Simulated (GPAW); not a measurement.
MnNi3:

```xyz
4
Lattice="3.5930 0.0000 0.0000 0.0000 3.5930 0.0000 0.0000 0.0000 3.5930" Properties=species:S:1:pos:R:3 pbc="T T T"
Ni    1.7965    1.7965    0.0000
Ni    1.7965    0.0000    1.7965
Ni    0.0000    1.7965    1.7965
Mn    0.0000    0.0000    0.0000
```

Base run:

| Quantity | Value |
| --- | --- |
| Program | GPAW 26.7.0 |
| Functional | PBEsol |
| Potentials or basis | PAW data sets generated in the run's folder for this functional |
| Cutoff | 600 eV |
| Basis | pw |
| k mesh | 6 × 6 × 6 |
| Occupations | fermi-dirac, width 0.05 eV |
| Spin | collinear spin, ferromagnetic start |
| Starting moments | [1.0, 1.0, 1.0, 4.0] μB |

Its results: pressure -11.3 GPa; net moment 4.76 μB per cell; site moments Ni +0.53; Mn +3.16 μB.

Task: The run is repeated on the same cell with these changes: hubbard terms from none to Mn d U = 6 eV. What comes out?

Result: Pressure 2.8 GPa; net moment 5.80 μB per cell; site moments Ni +0.51; Mn +4.24 μB.

Caveats: the stock nickel data set gives pressures a few GPa off other programs; the U is typed as a test and isn't derived for this compound (some runs).

Wall-clock times with 4 atoms in the input: PBEsol+U band structure, 2 min; PBEsol band structure, 2.3 min. They ran on one thread of Intel Xeon 6975P-C (Granite Rapids). This isn't a like-for-like benchmark. The hosts were shared with other jobs, which can slow a run.
